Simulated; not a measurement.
# From a trial cell to the properties of MnPt₃

**What was measured.** A cell as deposited of cubic MnPt3 (space group Pm-3m), temperature not stated, from the Crystallography Open Database (1983), has a = 3.900 Å and 14.83 Å³/atom.

Level of theory: DFT, r²SCAN, scalar-relativistic, collinear spin; plane waves to 500 eV with PAW datasets, Γ-centred 8×8×8 mesh, 0.05 eV Gaussian smearing; PAW files: the program's generated set soft_2.

The chain of runs began from a cell as deposited in COD, expanded in volume.

Starting cell, 1 % over the database's volume:

```yaml
crystal:
  lattice:
    - [3.90995, 0.00000, 0.00000]
    - [0.00000, 3.90995, 0.00000]
    - [0.00000, 0.00000, 3.90995]
  atoms:
    - { symbol: Mn, position: [0.00000, 0.00000, 0.00000] }
    - { symbol: Pt, position: [0.00000, 0.50000, 0.50000] }
    - { symbol: Pt, position: [0.50000, 0.00000, 0.50000] }
    - { symbol: Pt, position: [0.50000, 0.50000, 0.00000] }
```

Starting moments (μB, in the order of the atoms): 3.5, 0.0, 0.0, 0.0.

The steps in volume:

```csv
run,level,k-mesh,kind,V (Å³/atom),P (GPa),E − E(final) (meV/atom),gap on the mesh (eV),largest moment (μB)
1,"PBE, 420 eV",6×6×6,fixed cell,14.94,3.1,–,metal,3.77
2,"PBE, 420 eV",6×6×6,fixed cell,15.26,-1.5,–,metal,3.81
3,"PBE, 420 eV",6×6×6,fixed cell,15.15,0.0,–,metal,3.80
4,r²SCAN,8×8×8,fixed cell,15.15,-3.4,2.8,metal,4.09
5,r²SCAN,8×8×8,fixed cell,14.81,1.5,0.4,metal,4.03
6,r²SCAN,8×8×8,fixed cell,14.91,0.0,0.0,metal,4.05
```

The cell is relaxed to zero pressure at this level.

The final structure (symmetry read at 0.01 Å). It takes space group Pm-3m (No. 221, cubic). Conventional cell: a = 3.907 Å, b = 3.907 Å, c = 3.907 Å, α = 90.00°, β = 90.00°, γ = 90.00°. Around Mn (site symmetry m-3m) lie 12 Pt at 2.76 Å. Pt (site symmetry 4/mmm) has 4 Mn at 2.76 Å and 8 Pt at 2.76 Å as nearest neighbours. (Shells end 15 % past the nearest neighbour.)

Among 3 magnetic starts the lowest energy, to 0.5 meV/atom, came from: ferromagnetic; small parallel starting moments. The next state (no spin polarisation) lies 697.8 meV/atom higher. At the final geometry the gap, band path included, is zero (metallic) and the site spin moments are Mn 4.05; Pt 0.12 μB. The equation of state gives B0 = 223 GPa and B0′ = 6.0. Against the elements' standard states, run alike and uncorrected, the formation energy is -0.55 eV/atom. The runs in the table took roughly 2.7 core-minutes.

**Comparison.** The computed cell (3.907 Å, 14.91 Å³/atom) differs from the database's by +0.5 % in volume, about +0.2 % in length. Agreement this close is partly luck: the calculation is for a static lattice, the crystal has zero-point motion and thermal expansion.

For elements this heavy, spin–orbit coupling would shift levels and gaps; it isn't included here. The run wasn't fully tested for a lower electronic state. Site moments are of spin, integrated over atomic spheres. Only parallel moments were tried, so the real magnetic order may be another.
